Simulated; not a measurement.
**How much do the gradients of CrH₁₂Cl₃O₆ depend on the method?**

Cell: a COD entry, its atoms then relaxed with PBE in this cell.

Space group R-3c:H (No. 167); a = 12.0270, c = 11.7010 Å, γ = 120.00°.

| site | Wyckoff | site symmetry | x | y | z |
| --- | --- | --- | --- | --- | --- |
| Cr | 6b | -3. | 0.0000 | 0.0000 | 0.0000 |
| H3 | 36f | 1 | 0.8716 | 0.5382 | 0.4257 |
| H15 | 36f | 1 | 0.7398 | 0.5231 | 0.4813 |
| Cl | 18e | .2 | 0.9399 | 0.3333 | 0.5833 |
| O | 36f | 1 | 0.7765 | 0.4806 | 0.4332 |

One atom of each set is listed; the run and its k-mesh use a cell of 44 atoms with edges of 7.96, 7.96, 7.96 Å.

First run. All values are calculated (DFT, PBE, plane waves and PAW, scalar-relativistic, collinear spin, 420 eV cutoff, Γ-centred 3×3×3 k-points, Fermi–Dirac smearing 0.02 eV), not measured. Start moments as typed (μB): 3 on each Cr, none on the rest.

```
site  V_zz (10²¹ V/m²)     η  m (μB)
  Cr             -0.74  0.00    2.38
  H3              2.96  0.16    0.00
 H15              2.98  0.16    0.00
  Cl             -5.20  0.61    0.00
   O            -14.74  0.43    0.00
```

Second run. The same atoms and settings, except that the functional is r2SCAN and the cutoff is 500 eV.

(1) What does the second run give?

Results:

(1) 

```
site    V_zz     η  change of V_zz  m (μB)
  Cr   -0.74  0.00            0.00    2.43
  H3    2.87  0.17           -0.09    0.00
 H15    2.88  0.17           -0.10    0.00
  Cl   -4.71  0.58           +0.49    0.00
   O  -14.96  0.46           -0.22    0.00
```

The largest change of V_zz is on Cl, from -5.20 to -4.71. In per cent, |V_zz| changes by 0 on Cr, -3 on H, -9 on Cl, +1 on O (all sites that start above 0.5).

The lattice is static: at room temperature water may turn and average the couplings of its hydrogen. All moments are parallel here, as the start or the cell imposes; many such compounds order antiparallel, where fields and spin densities carried over to other atoms largely cancel. The magnetic order is the one that the run reached from its start moments, not necessarily the measured one.
For the second run: The largest force is 0.4 eV/Å, so the atoms aren't at the calculated equilibrium and relaxing them would move these values. The program didn't check the stability of this electronic state in full, so a lower one may lie near.

Of two timed runs behind this (inputs of 44 atoms), the shorter needed 86 s of wall time and the longer 2.5 min, on 4 threads of Arm Neoverse V1. Launch command: `dft run input.yaml --threads 4 --pin off --max-ram 8192MiB --backend cpu --events-out ev --progress --plain --runs-dir out`. The hosts were shared, so the times are rough. The program was a development build.
